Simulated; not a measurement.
**Zr under changes of volume**

One of the cells (23.281 Å³/atom); the others are scaled copies at fixed shape and fractional positions:

```xyz
2
Lattice="3.2320 0.0000 0.0000 -1.6160 2.7990 0.0000 0.0000 0.0000 5.1470" Properties=species:S:1:pos:R:3 pbc="T T T"
Zr    1.6160    0.9330    3.8603
Zr    0.0000    1.8660    1.2868
```

| Property | Result |
| --- | --- |
| Program | unnamed code |
| Functional | r2SCAN |
| Potentials or basis | all-electron LAPW, scalar-relativistic |
| Cutoff | 174 eV (chosen from the basis error) |
| Basis error allowed | 0.001 eV/atom |
| k mesh | 9 × 9 × 5 |
| Occupations | fermi-dirac, width 0.05 eV |
| Spin | no spin polarisation |

```tsv
volume (Å³/atom)	energy over the lowest point (meV/atom)	pressure (GPa)
21.884	?	?
22.350	17.55	5.2
22.815	5.61	2.9
23.281	0.00	0.9
23.746	0.23	-1.0
24.212	5.81	-2.8
24.678	16.27	-4.4
```

Problem. What does the run at 21.884 Å³/atom give?

Solution. Energy over the lowest point 36.29 meV/atom; pressure 7.6 GPa.

Worked out: A Birch-Murnaghan fit of order 3 (a polynomial in V^(-2/3)) to the other rows has its minimum at 23.49 Å³/atom with B0 = V·E''(V) = 97 GPa and B' = 3.4 at fixed shape and positions, which overstates the stiffness. It gives 36.49 meV/atom at 21.884 Å³/atom, against the run's 36.29, and -dE/dV = 7.8 GPa, against 7.6.

Energies are extrapolated to zero smearing.

Timing: 6 timed runs behind this (r2SCAN single point; inputs of 2 atoms) needed 17 s of wall time each, on one thread of Arm Neoverse N1. Launch command: `dft run input.yaml --threads 1 --pin off --max-ram 3072MiB --backend cpu --events-out ev --progress --plain --runs-dir out`. The hosts were shared with other jobs. The program was a development build.
